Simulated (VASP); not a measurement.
HRh under changes of volume

One of the cells (8.314 Å³/atom); the others are scaled copies at fixed shape and fractional positions:

```
CELL_PARAMETERS angstrom
0.00000 2.02581 2.02581
2.02581 0.00000 2.02581
2.02581 2.02581 0.00000
ATOMIC_POSITIONS crystal
Rh 0.00000 0.00000 0.00000
H 0.50000 0.50000 0.50000
```

The cell comes from a database or a generator and needn't be the stable form of this composition.

- Program: VASP 6.6.1
- Functional: PBE
- Potentials or basis: VASP PAW PBE potentials, release 64 (Rh_pv, H)
- Cutoff: 520 eV
- k mesh: 11 × 11 × 11
- Occupations: fermi-dirac, width 0.05 eV
- Spin: no spin polarisation

| volume (Å³/atom) | energy over the lowest point (meV/atom) | pressure (GPa) |
| --- | --- | --- |
| 7.662 | 32.75 | 19.8 |
| 7.825 | 15.91 | 13.3 |
| 7.988 | ? | ? |
| 8.314 | 0.00 | -2.2 |
| 8.477 | 4.22 | -6.2 |
| 8.640 | 12.36 | -9.9 |

Q: What does the run at 7.988 Å³/atom give?

A: Energy over the lowest point 5.27 meV/atom; pressure 7.5 GPa.

Worked out: A Birch-Murnaghan fit of order 3 (a polynomial in V^(-2/3)) to the other rows has its minimum at 8.24 Å³/atom with B0 = V·E''(V) = 230 GPa and B' = 4.8. It gives 5.28 meV/atom at 7.988 Å³/atom, against the run's 5.27, and -dE/dV = 7.6 GPa, against 7.5.

Energies are extrapolated to zero smearing.

Cost: 6 timed runs behind this (PBE equation of state; inputs of 2 atoms) took 8.8 to 11 s of wall time each (median 10 s), on one MPI rank of AMD EPYC 9R45 (Zen 5). Launch command: `mpirun -np 1 vasp_std > vasp.out`. The hosts were shared, so the times are rough.
